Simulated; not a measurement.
# ThSi2Pt2, relaxed, part 2 of 2

The start is ThSi2Pt2, a crystal from a database, its volume scaled a little. Where does it settle when we relax cell and atoms, and what is it like there?

DFT, PBE, no spin polarisation, plane waves, PAW. Relaxing cell and atoms.

### Step 7. Outcome

The COD entry's cell or inner coordinates are ideal or old and differ from later refinements, so a difference from it is no clean test against experiment.

This closing draws on all 2 parts.

```
                                                 quantity                                                                      value
                                                    moves                                                                          7
                                            energy gained                                                               7.8 meV/atom
                                             largest move                                                                0.06 Å (Si)
                     space group (0.01 Å), before / after                                                            I4/mmm / I4/mmm
                                                     cell  a = 4.260 Å, b = 4.260 Å, c = 5.833 Å, α = 68.58°, β = 68.58°, γ = 90.00°
                                                   volume                                                     18.13 Å³/atom (-2.3 %)
                                      pressure at the end                                                                   0.00 GPa
           formation energy (elements from separate runs)                                                              -1.02 eV/atom
                                                character                                                                      metal
density of states, mean within 0.25 eV of the Fermi level                                                        2.7 per eV per cell
                                            Bader charges                                             Si +0.27, Pt -1.18, Th +1.83 e
```

**Reading.** The volume shrank by 2.3 %, and the largest move of an atom is 0.06 Å apart from the change of the cell; the energy fell by 7.8 meV per atom. With 16 symmetry operations imposed, the end may be a saddle point towards distortions that break them. The cell is metallic; within 0.25 eV of the Fermi level the density of states averages 2.7 per eV per cell, mostly Pt d (31 %), Th d (22 %) and Si p (21 %). Th loses most charge (+1.83 e on average) and Pt gains most (-1.18 e). Against the elements' reference phases (Si diamond, Pt fcc, Th fcc; separate runs with the same functional) the formation energy is -1.02 eV per atom, which says nothing yet of rival compounds.

Time and hardware: the run behind this (5 atoms in its input) took 73 s of wall time on 2 threads (processor not recorded). Launch command: `dft run input.yaml --threads 2 --pin off --max-ram 2560MiB --backend cpu --events-out ev --progress --plain --runs-dir out`. The program was a development build.
